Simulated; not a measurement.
A run of the program is set up as follows.

Contents of input.yaml:

```yaml
crystal:
  lattice:
    - [4.02, 0.0, 0.0]
    - [0.0, 4.02, 0.0]
    - [0.0, 0.0, 4.02]
  atoms:
    - { symbol: Ba, position: [0.0, 0.0, 0.0] }
    - { symbol: Fe, position: [0.5, 0.5, 0.5], spin: 2.2 }
    - { symbol: O, position: [0.5, 0.0, 0.5] }
    - { symbol: O, position: [0.0, 0.5, 0.5] }
    - { symbol: O, position: [0.5, 0.5, 0.0] }
hamiltonian:
  xc: pbesol
  pseudopotentials: { kind: paw }
magnetization:
  spin_polarized: true
  initial_magnetization: 2.2
  spin_locking: { lock_magnetization: hard }
kpoints:
  mp_grid: { grid: [6, 6, 6] }
scf:
  occupations: { method: fermi_dirac, width: 0.05 }
  lower_state_search: "off"
output:
  forces: true
  stress: true
  eigenvalues: true
```

Potentials or basis: built-in PAW.

Command:

```sh
$ dft run input.yaml --threads 2 --pin off --max-ram 5632MiB --backend cpu --events-out ev --progress --plain --runs-dir out
```

**Question.** Estimate the pressure.

**Answer.** -16.2 GPa.

Caveat: the pressure holds a Pulay correction of +0.6 GPa for the finite cutoff; the total moment is fixed, so each spin has its own Fermi level; a cell with one magnetic atom can't hold antiferromagnetic order, which such compounds often take; the PAW data sets come from PBE, with cores solved anew for the run's functional, which leaves a small shift of forces and pressure; the thresholds are loose for stress. Spin-orbit coupling is left out, which matters for the levels of Ba.

The PBEsol single point behind this (5 atoms in its input) took 1.1 s (wall time) on 2 threads of AMD EPYC 9R45 (Zen 5), with a peak memory of 0.44 GiB. The host was shared, and the program was a development build.
